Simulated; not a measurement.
## K3LaP2S8: a run for the field gradients

```yaml
crystal:
  lattic:
    - [9.292484, 0.0, 0.0]
    - [0.0, 17.380612, 0.0]
    - [-0.100775, 0.0, 9.710636]
  atoms:
    - { symbol: K, position: [0.268742, 0.528444, 0.988053] }
    - { symbol: K, position: [0.731258, 0.028444, 0.511947] }
    - { symbol: K, position: [0.731258, 0.471556, 0.011947] }
    - { symbol: K, position: [0.268742, 0.971556, 0.488053] }
    - { symbol: K, position: [0.378744, 0.786011, 0.871888] }
    - { symbol: K, position: [0.621256, 0.286011, 0.628112] }
    - { symbol: K, position: [0.621256, 0.213989, 0.128112] }
    - { symbol: K, position: [0.378744, 0.713989, 0.371888] }
    - { symbol: K, position: [0.128768, 0.29229, 0.117907] }
    - { symbol: K, position: [0.871232, 0.79229, 0.382093] }
    - { symbol: K, position: [0.871232, 0.70771, 0.882093] }
    - { symbol: K, position: [0.128768, 0.20771, 0.617907] }
    - { symbol: La, position: [0.227194, 0.486761, 0.527271] }
    - { symbol: La, position: [0.772806, 0.986761, 0.972729] }
    - { symbol: La, position: [0.772806, 0.513239, 0.472729] }
    - { symbol: La, position: [0.227194, 0.013239, 0.027271] }
    - { symbol: P, position: [0.995952, 0.398678, 0.742878] }
    - { symbol: P, position: [0.004048, 0.898678, 0.757122] }
    - { symbol: P, position: [0.004048, 0.601322, 0.257122] }
    - { symbol: P, position: [0.995952, 0.101322, 0.242878] }
    - { symbol: P, position: [0.523883, 0.598959, 0.719419] }
    - { symbol: P, position: [0.476117, 0.098959, 0.780581] }
    - { symbol: P, position: [0.476117, 0.401041, 0.280581] }
    - { symbol: P, position: [0.523883, 0.901041, 0.219419] }
    - { symbol: S, position: [0.335373, 0.344069, 0.406799] }
    - { symbol: S, position: [0.664627, 0.844069, 0.093201] }
    - { symbol: S, position: [0.664627, 0.655931, 0.593201] }
    - { symbol: S, position: [0.335373, 0.155931, 0.906799] }
    - { symbol: S, position: [0.563269, 0.625232, 0.91923] }
    - { symbol: S, position: [0.436731, 0.125232, 0.58077] }
    - { symbol: S, position: [0.436731, 0.374768, 0.08077] }
    - { symbol: S, position: [0.563269, 0.874768, 0.41923] }
    - { symbol: S, position: [0.963727, 0.124689, 0.035362] }
    - { symbol: S, position: [0.036273, 0.624689, 0.464638] }
    - { symbol: S, position: [0.036273, 0.875311, 0.964638] }
    - { symbol: S, position: [0.963727, 0.375311, 0.535362] }
    - { symbol: S, position: [0.04861, 0.015154, 0.748787] }
    - { symbol: S, position: [0.95139, 0.515154, 0.751213] }
    - { symbol: S, position: [0.95139, 0.984846, 0.251213] }
    - { symbol: S, position: [0.04861, 0.484846, 0.248787] }
    - { symbol: S, position: [0.53834, 0.018508, 0.180505] }
    - { symbol: S, position: [0.46166, 0.518508, 0.319495] }
    - { symbol: S, position: [0.46166, 0.981492, 0.819495] }
    - { symbol: S, position: [0.53834, 0.481492, 0.680505] }
    - { symbol: S, position: [0.316191, 0.869901, 0.168655] }
    - { symbol: S, position: [0.683809, 0.369901, 0.331345] }
    - { symbol: S, position: [0.683809, 0.130099, 0.831345] }
    - { symbol: S, position: [0.316191, 0.630099, 0.668655] }
    - { symbol: S, position: [0.212389, 0.115091, 0.276158] }
    - { symbol: S, position: [0.787611, 0.615091, 0.223842] }
    - { symbol: S, position: [0.787611, 0.884909, 0.723842] }
    - { symbol: S, position: [0.212389, 0.384909, 0.776158] }
    - { symbol: S, position: [0.879109, 0.171773, 0.363247] }
    - { symbol: S, position: [0.120891, 0.671773, 0.136753] }
    - { symbol: S, position: [0.120891, 0.828227, 0.636753] }
    - { symbol: S, position: [0.879109, 0.328227, 0.863247] }
kpoints:
  mp_grid: { grid: [3, 2, 3] }
scf:
  occupations: { method: fermi_dirac, width: 0.02 }
  max_iter: 60
hamiltonian:
  xc: pbe
  pseudopotentials: { kind: paw }
output:
  forces: true
  stress: true
  populations: true
  efg:
    quadrupole_moments_barn: { K: 0.0603, La: 0.206, S: -0.0694 }
    contact_densities: true
```

```sh
dft run input.yaml --threads 4 --pin off --max-ram 8192MiB --backend cpu --events-out ev --progress --plain --runs-dir out
```

Question: What happens when this input is run?

Answer: The input was rejected before any iteration. The input holds a misspelt key. The program says:

```
Error: YAML parse error: error: line 2 column 3: unknown field `lattic`, expected one of checkpoint, saddle_side, structure_sha256, lattice, periodic, space_group, setting, atoms, reduce_to_primitive, conventional_axes, supercell, defects, symmetry, host
 --> <input>:2:3
  |
1 | crystal:
2 |   lattic:
  |   ^ unknown field `lattic`, expected one of checkpoint, saddle_side, structure_sha256, lattice, periodic, space_group, setting, atoms, reduce_to_primitive, conventional_axes, supercell, defects, symmetry, host
3 |     - [9.292484, 0.0, 0.0]
4 |     - [0.0, 17.380612, 0.0]
  |
```

Against a sound input the change was `crystal.lattice`: lattice → lattic; `scf.max_iter`: not typed → 60.

With the sound settings the run converges and gives V_zz (10²¹ V/m²) K1 -1.05 (η 0.32), K5 1.95 (η 0.13), K9 1.42 (η 0.85), La -7.32 (η 0.39), P17 -1.37 (η 0.71), P21 -1.46 (η 0.89), among others; a site carries the number of its first atom in the input. Without spin–orbit coupling (the program notes it for La) the gradients can shift by some per cent, and by up to a factor of two, as the program warns.
